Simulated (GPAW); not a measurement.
W:

```
CELL_PARAMETERS angstrom
5.08300 0.00000 0.00000
0.00000 5.08300 0.00000
0.00000 0.00000 5.08300
ATOMIC_POSITIONS crystal
W 0.50000 0.25000 0.00000
W 0.50000 0.75000 0.00000
W 0.75000 0.00000 0.50000
W 0.25000 0.00000 0.50000
W 0.00000 0.50000 0.75000
W 0.00000 0.50000 0.25000
W 0.50000 0.50000 0.50000
W 0.00000 0.00000 0.00000
```

This isn't the form of W at room conditions, which is bcc.

* Program: GPAW 26.7.0
* Task: relaxation of cell and atoms
* Functional: PBEsol
* Potentials or basis: PAW data sets generated in the run's folder for this functional
* Cutoff: 600 eV
* Basis: pw
* k mesh: 4 × 4 × 4
* Occupations: fermi-dirac, width 0.05 eV
* Spin: no spin polarisation

At the start: pressure -9.6 GPa; volume 16.42 Å³/atom.

Question: Where does the relaxation end?

Answer: Over 4 steps the energy falls by 16.4 meV/atom and the volume is 15.89 Å³/atom (-3.2 %); space group Pm-3n (No. 223, to 0.05 Å).

The path:
```csv
step,energy change (eV),largest force (eV/Å),pressure (GPa),volume (Å³)
1,0.0000,0.0000,-9.65,131.33
2,-0.0388,0.0000,-8.17,130.64
3,-0.1310,0.0001,0.33,127.00
4,-0.1311,0.0000,-0.01,127.14
```

Final structure:
```
W
1.0
     5.02837    0.00000    0.00000
     0.00000    5.02837    0.00000
     0.00000    0.00000    5.02837
W
8
Direct
  0.50000 0.25000 0.00000
  0.50000 0.75000 0.00000
  0.75000 0.00000 0.50000
  0.25000 0.00000 0.50000
  0.00000 0.50000 0.75000
  0.00000 0.50000 0.25000
  0.50000 0.50000 0.50000
  0.00000 0.00000 0.00000
```

Caveat: the real-space grid changes only in steps as the cell moves.

Cost: the PBEsol cell relaxation behind this (8 atoms in its input) took 6.6 min of wall time on one thread of Arm Neoverse V2. The host was shared with other jobs, which can slow a run.
